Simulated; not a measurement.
# SnSb: eigenvalues along the path

```
Sn Sb
1.0
     2.15341    1.24327    3.57375
    -2.15341    1.24327    3.57375
     0.00000   -2.48655    3.57375
Sn Sb
1 1
Direct
  0.00000 0.00000 0.00000
  0.50000 0.50000 0.50000
```

Atom numbers follow the list: Sn1, Sb2.

The cell is COD entry 9013158, as deposited and not checked against the literature; nothing was relaxed. It is an old determination, and later ones may differ.

No spin–orbit coupling, which matters for the heavy atoms here.

Computed with DFT, PBE, all-electron LAPW, scalar-relativistic.

Settings: a Γ-centred 12×12×12 k mesh, Fermi–Dirac smearing of 0.05 eV, basis error target 0.5 meV/atom, no spin polarisation.

Path points, in fractions of the reciprocal vectors: Γ (0.000, 0.000, 0.000), T (0.500, 0.500, 0.500), H2 (0.753, 0.247, 0.500), H0 (0.500, -0.247, 0.247), L (0.500, 0.000, 0.000), S0 (0.374, -0.374, 0.000), S2 (0.626, 0.000, 0.374), F (0.500, 0.000, 0.500). Levels in eV from the Fermi level; bands 14 to 25, counted from the lowest band of the run. The gap is zero.

```
# k(1/Å) point b14 b15 b16 b17 b18 b19 b20 b21 b22 b23 b24 b25
0.000 Γ -21.49 -21.49 -21.48 -21.48 -21.48 -11.76 -2.41 -0.94 -0.75 -0.75 4.54 4.54
0.110 - -21.49 -21.49 -21.48 -21.48 -21.48 -11.72 -2.85 -0.74 -0.74 -0.59 4.30 4.30
0.220 - -21.49 -21.49 -21.48 -21.48 -21.48 -11.59 -3.68 -0.72 -0.72 -0.02 3.76 3.76
0.330 - -21.49 -21.49 -21.48 -21.47 -21.47 -11.38 -4.59 -0.67 -0.67 0.44 3.13 3.13
0.440 - -21.49 -21.49 -21.48 -21.47 -21.47 -11.08 -5.50 -0.60 -0.60 0.75 2.52 2.52
0.549 - -21.49 -21.49 -21.48 -21.47 -21.47 -10.71 -6.38 -0.49 -0.49 0.96 1.95 1.95
0.659 - -21.50 -21.50 -21.47 -21.47 -21.47 -10.28 -7.18 -0.35 -0.35 1.12 1.47 1.47
0.769 - -21.50 -21.50 -21.47 -21.47 -21.47 -9.84 -7.84 -0.20 -0.20 1.11 1.11 1.27
0.879 T -21.50 -21.50 -21.47 -21.47 -21.47 -9.60 -8.15 -0.12 -0.12 0.97 0.97 1.36
0.971 - -21.50 -21.50 -21.47 -21.47 -21.47 -9.57 -8.12 -0.61 -0.40 0.72 1.09 1.81
1.063 - -21.50 -21.50 -21.47 -21.47 -21.47 -9.51 -8.04 -1.40 -1.09 0.63 1.17 2.75
1.156 - -21.50 -21.50 -21.47 -21.47 -21.47 -9.40 -7.90 -2.17 -1.86 0.66 1.28 3.78
1.248 - -21.50 -21.49 -21.47 -21.47 -21.47 -9.26 -7.72 -2.86 -2.59 0.75 1.41 4.82
1.340 - -21.50 -21.49 -21.47 -21.47 -21.46 -9.11 -7.50 -3.45 -3.25 0.84 1.54 5.69
1.432 - -21.50 -21.49 -21.47 -21.47 -21.46 -8.96 -7.27 -3.91 -3.79 0.92 1.66 5.86
1.524 - -21.51 -21.49 -21.47 -21.47 -21.46 -8.86 -7.08 -4.20 -4.16 0.97 1.73 5.71
1.616 H2 -21.51 -21.49 -21.47 -21.47 -21.46 -8.81 -7.01 -4.29 -4.29 0.96 1.73 5.66
1.705 - -21.51 -21.49 -21.47 -21.47 -21.46 -8.84 -7.00 -4.47 -3.98 0.45 2.22 5.17
1.795 - -21.51 -21.49 -21.48 -21.47 -21.46 -8.89 -7.01 -4.59 -3.48 -0.35 3.00 4.82
1.884 - -21.51 -21.49 -21.48 -21.47 -21.46 -8.93 -7.02 -4.67 -2.86 -1.16 3.82 4.62
1.973 - -21.51 -21.49 -21.48 -21.47 -21.46 -8.94 -7.03 -4.70 -2.38 -1.70 4.46 4.47
2.062 - -21.51 -21.49 -21.48 -21.47 -21.46 -8.93 -7.02 -4.67 -2.86 -1.16 3.82 4.62
2.152 - -21.51 -21.49 -21.48 -21.47 -21.46 -8.89 -7.01 -4.59 -3.48 -0.35 3.00 4.82
2.241 - -21.51 -21.49 -21.47 -21.47 -21.46 -8.84 -7.00 -4.47 -3.98 0.45 2.22 5.17
2.330 H0 -21.51 -21.49 -21.47 -21.47 -21.46 -8.81 -7.01 -4.29 -4.29 0.96 1.73 5.66
2.420 - -21.51 -21.49 -21.47 -21.47 -21.46 -8.85 -7.08 -4.18 -4.15 0.91 1.66 5.79
2.511 - -21.50 -21.49 -21.47 -21.47 -21.46 -8.95 -7.25 -3.89 -3.78 0.81 1.53 5.95
2.601 - -21.50 -21.49 -21.47 -21.47 -21.46 -9.08 -7.46 -3.44 -3.24 0.69 1.37 5.58
2.691 - -21.50 -21.49 -21.47 -21.47 -21.47 -9.22 -7.67 -2.86 -2.60 0.58 1.21 4.66
2.781 - -21.50 -21.50 -21.47 -21.47 -21.47 -9.35 -7.84 -2.18 -1.88 0.49 1.07 3.63
2.871 - -21.50 -21.50 -21.47 -21.47 -21.47 -9.45 -7.97 -1.43 -1.13 0.45 0.97 2.62
2.962 - -21.50 -21.50 -21.48 -21.47 -21.47 -9.52 -8.05 -0.66 -0.49 0.58 0.88 1.70
3.052 L -21.50 -21.50 -21.48 -21.47 -21.47 -9.54 -8.08 -0.26 -0.18 0.81 0.90 1.22
3.163 - -21.50 -21.50 -21.48 -21.47 -21.47 -9.78 -7.76 -0.34 -0.26 0.96 1.04 1.14
3.275 - -21.50 -21.50 -21.48 -21.47 -21.47 -10.24 -7.08 -0.50 -0.40 0.98 1.35 1.40
3.386 - -21.50 -21.49 -21.48 -21.47 -21.47 -10.68 -6.27 -0.65 -0.53 0.85 1.85 1.89
3.498 - -21.49 -21.49 -21.48 -21.47 -21.47 -11.06 -5.40 -0.77 -0.63 0.69 2.45 2.46
3.609 - -21.49 -21.49 -21.48 -21.47 -21.47 -11.37 -4.49 -0.84 -0.69 0.42 3.09 3.09
3.721 - -21.49 -21.49 -21.48 -21.48 -21.47 -11.59 -3.60 -0.89 -0.73 0.02 3.74 3.75
3.832 - -21.49 -21.49 -21.48 -21.48 -21.48 -11.72 -2.80 -0.92 -0.74 -0.47 4.29 4.32
3.944 Γ -21.49 -21.49 -21.48 -21.48 -21.48 -11.76 -2.41 -0.94 -0.75 -0.75 4.54 4.54
4.080 - -21.49 -21.49 -21.48 -21.48 -21.48 -11.70 -2.94 -0.99 -0.75 -0.29 4.04 4.09
4.216 - -21.49 -21.49 -21.48 -21.47 -21.47 -11.50 -3.89 -1.34 -0.54 0.45 3.00 3.16
4.353 - -21.49 -21.49 -21.48 -21.47 -21.47 -11.17 -4.86 -1.89 -0.19 1.15 1.94 2.17
4.489 - -21.50 -21.49 -21.48 -21.47 -21.47 -10.72 -5.75 -2.53 0.05 1.17 1.24 1.88
4.625 - -21.50 -21.49 -21.47 -21.47 -21.47 -10.17 -6.52 -3.18 -0.46 0.33 1.56 2.58
4.761 - -21.50 -21.50 -21.47 -21.47 -21.47 -9.57 -7.10 -3.78 -1.20 -0.43 2.37 3.35
4.898 - -21.50 -21.49 -21.47 -21.47 -21.47 -9.08 -7.34 -4.29 -1.86 -1.10 3.36 4.17
5.034 S0 -21.51 -21.49 -21.48 -21.47 -21.46 -8.94 -7.03 -4.70 -2.38 -1.70 4.46 4.47
5.112 - -21.51 -21.49 -21.48 -21.47 -21.46 -8.94 -7.11 -4.60 -2.63 -1.24 3.82 4.77
5.189 - -21.51 -21.49 -21.47 -21.47 -21.46 -8.94 -7.18 -4.42 -3.06 -0.52 2.97 5.12
5.267 - -21.50 -21.49 -21.47 -21.47 -21.46 -8.94 -7.23 -4.17 -3.47 0.25 2.12 5.53
5.344 - -21.50 -21.49 -21.47 -21.47 -21.46 -8.94 -7.24 -3.91 -3.80 0.82 1.53 5.95
5.422 - -21.50 -21.49 -21.47 -21.47 -21.46 -8.94 -7.23 -4.17 -3.47 0.25 2.12 5.53
5.499 - -21.51 -21.49 -21.47 -21.47 -21.46 -8.94 -7.18 -4.42 -3.06 -0.52 2.97 5.12
5.577 - -21.51 -21.49 -21.48 -21.47 -21.46 -8.94 -7.11 -4.60 -2.63 -1.24 3.82 4.77
5.655 S2 -21.51 -21.49 -21.48 -21.47 -21.46 -8.94 -7.03 -4.70 -2.38 -1.70 4.46 4.47
5.701 - -21.51 -21.49 -21.48 -21.47 -21.46 -8.97 -6.82 -4.81 -2.52 -1.90 4.09 4.85
5.747 - -21.51 -21.48 -21.48 -21.46 -21.46 -9.01 -6.58 -4.90 -2.64 -2.09 3.71 5.23
5.793 - -21.51 -21.48 -21.48 -21.46 -21.46 -9.05 -6.34 -4.99 -2.75 -2.27 3.36 5.61
5.839 - -21.51 -21.48 -21.48 -21.46 -21.46 -9.09 -6.10 -5.06 -2.83 -2.45 3.07 5.98
5.885 - -21.51 -21.48 -21.48 -21.46 -21.46 -9.12 -5.89 -5.11 -2.90 -2.60 2.83 6.31
5.931 - -21.51 -21.48 -21.48 -21.46 -21.46 -9.15 -5.71 -5.15 -2.95 -2.73 2.66 6.58
5.977 - -21.51 -21.48 -21.48 -21.46 -21.46 -9.17 -5.60 -5.17 -2.98 -2.82 2.56 6.76
6.023 F -21.51 -21.48 -21.48 -21.46 -21.46 -9.17 -5.55 -5.18 -2.99 -2.85 2.52 6.80
```

Run time: the run behind this (2 atoms in its input) took 71 s on one thread (processor not recorded). The program was a development build.
